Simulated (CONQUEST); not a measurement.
The system is SnS2 (Berndtite-2T).

```
CELL_PARAMETERS angstrom
3.63900 0.00000 0.00000
0.00000 5.86800 0.00000
0.00000 0.00000 6.30293
ATOMIC_POSITIONS crystal
Sn 0.49345 0.00451 0.49508
Sn 0.99345 0.00451 0.99508
S 0.00239 0.74897 0.33016
S 0.50239 0.74897 0.83016
S 0.49968 0.24460 0.16807
S 0.99968 0.24460 0.66807
```

The cell isn't the ideal one: atoms moved at random, drawn with an rms of 0.05 Å.

Program: CONQUEST 1.3. Alike in all runs: task single point; level PBE; no spin polarisation; cell atoms moved at random, drawn with an rms of 0.05 Å.

Question: Order these runs on this cell by their pressure, lowest first.
A. potentials or basis PseudoDojo NC PBE, SZ, linear scaling with L range 14 bohr, grid cutoff 120 Ha; smearing none (density matrix without k points); solver linear scaling; SCF tolerance 1e-05
B. potentials or basis PseudoDojo NC PBE, SZ, linear scaling with L range 16 bohr, grid cutoff 120 Ha; smearing none (density matrix without k points); solver linear scaling; SCF tolerance 1e-05
C. potentials or basis PseudoDojo NC PBE, SZ, grid cutoff 120 Ha; k mesh 7 × 5 × 4; smearing fermi-dirac 0.05 eV; solver diagonalisation; SCF tolerance 1e-06

Answer: C (19.5 GPa), B (21.8 GPa), A (23.4 GPa).

Caveats: the atomic basis is small; the basis of atomic orbitals isn't converged, which shifts pressures, moduli and gaps; the density matrix is cut off at a finite range, which raises the energy and shifts forces and pressure (some runs); the box holds several primitive cells, so bands are folded and the points are those of the box's own zone (some runs).

Run times: 3 timed runs behind this (PBE single point) needed 21 s to 2.8 min of wall time each, on one thread of Intel Xeon Platinum 8375C (Ice Lake). Launch command: `OMP_NUM_THREADS=1 Conquest`. The hosts were shared with other jobs, which can slow a run.
